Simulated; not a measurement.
**NbMoW under changes of volume**

One of the cells (16.552 Å³/atom); the others are scaled copies at fixed shape and fractional positions:

```
CELL_PARAMETERS angstrom
0.00000 2.27316 6.80817
1.60428 0.00000 6.80817
1.60428 2.27316 0.00000
ATOMIC_POSITIONS crystal
W 0.66307 0.66307 0.33693
Mo 0.00325 0.00325 0.99675
Nb 0.33368 0.33368 0.66632
```

The cell comes from a database or a generator and needn't be the stable form of this composition.

* Program: an electronic-structure code
* Functional: r2SCAN
* Potentials or basis: built-in PAW
* Cutoff: 500 eV (not typed: the program's choice for these potentials)
* k mesh: 10 × 10 × 10
* Occupations: fermi-dirac, width 0.05 eV
* Spin: no spin polarisation

| volume (Å³/atom) | energy over the lowest point (meV/atom) | pressure (GPa) | largest force (eV/Å) |
| --- | --- | --- | --- |
| 15.559 | ? | ? | ? |
| 15.890 | 12.01 | 8.6 | 0.283 |
| 16.221 | 0.37 | 2.8 | 0.217 |
| 16.552 | 0.00 | -2.3 | 0.157 |
| 16.883 | 9.80 | -7.0 | 0.100 |
| 17.214 | 28.76 | -11.2 | 0.065 |
| 17.545 | 55.99 | -15.0 | 0.081 |

**Question.** What does the run at 15.559 Å³/atom give?

**Answer.** Energy over the lowest point 36.11 meV/atom; pressure 14.9 GPa; largest force 0.373 eV/Å.

Worked out: A Birch-Murnaghan fit of order 3 (a polynomial in V^(-2/3)) to the other rows has its minimum at 16.40 Å³/atom with B0 = V·E''(V) = 256 GPa and B' = 4.1 at fixed shape and positions, which overstates the stiffness. It gives 36.17 meV/atom at 15.559 Å³/atom, against the run's 36.11, and -dE/dV = 14.9 GPa, against 14.9.

Energies are extrapolated to zero smearing.

Caveats: the PAW data sets come from PBE, with cores solved anew for the run's functional, which leaves a small shift of forces and pressure.

Run times: 7 timed runs behind this (r2SCAN single point; inputs of 3 atoms) took 16 to 24 s of wall time each (median 18 s), on 2 threads of Arm Neoverse V2. Launch command: `dft run input.yaml --threads 2 --pin off --max-ram 5632MiB --backend cpu --events-out ev --progress --plain --runs-dir out`. The hosts were shared with other jobs. The program was a development build.
